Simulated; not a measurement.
Na3YCl6 at several levels of theory

One geometry, relaxed with PBE, and single points on it; plane waves with PAW potentials, scalar-relativistic unless the row names spin-orbit coupling. No spin polarisation. Meshes are on the primitive cell of 10 atoms. Gaps are the least over mesh and band path; pressure is positive in compression. Smearing is Gaussian, 0.02 eV.

```
Na Y Cl
1.0
     3.56132    2.05613    6.28787
    -3.56132    2.05613    6.28787
     0.00000   -4.11226    6.28787
Na Y Cl
3 1 6
Direct
  0.80133 0.80133 0.80133
  0.50000 0.50000 0.50000
  0.19867 0.19867 0.19867
  0.00000 0.00000 0.00000
  0.21973 0.62964 0.89340
  0.89340 0.21973 0.62964
  0.62964 0.89340 0.21973
  0.37036 0.10660 0.78027
  0.10660 0.78027 0.37036
  0.78027 0.37036 0.10660
```

| level | cutoff (eV) | k mesh | gap (eV) | pressure (GPa) | rough cost with bands (core-min) |
| --- | --- | --- | --- | --- | --- |
| PBE | 420 | 6×6×6 | 5.30 | 0.0 | 4 |

Problem. What do r2SCAN, PBE with spin-orbit coupling, LDA give on the same cell?

Solution.
| level | cutoff (eV) | k mesh | gap (eV) | pressure (GPa) | rough cost with bands (core-min) |
| --- | --- | --- | --- | --- | --- |
| r2SCAN | 500 | 6×6×6 | 5.86 | -0.8 | 7 |
| PBE with spin-orbit coupling | 420 | 6×6×6 | 5.28 | 0.0 | 13 |
| LDA | 420 | 6×6×6 | 5.03 | -2.8 | 4 |

Hardware for the timed runs behind this: 2 threads of Arm Neoverse V2. The hosts were shared with other jobs. The program was a development build.
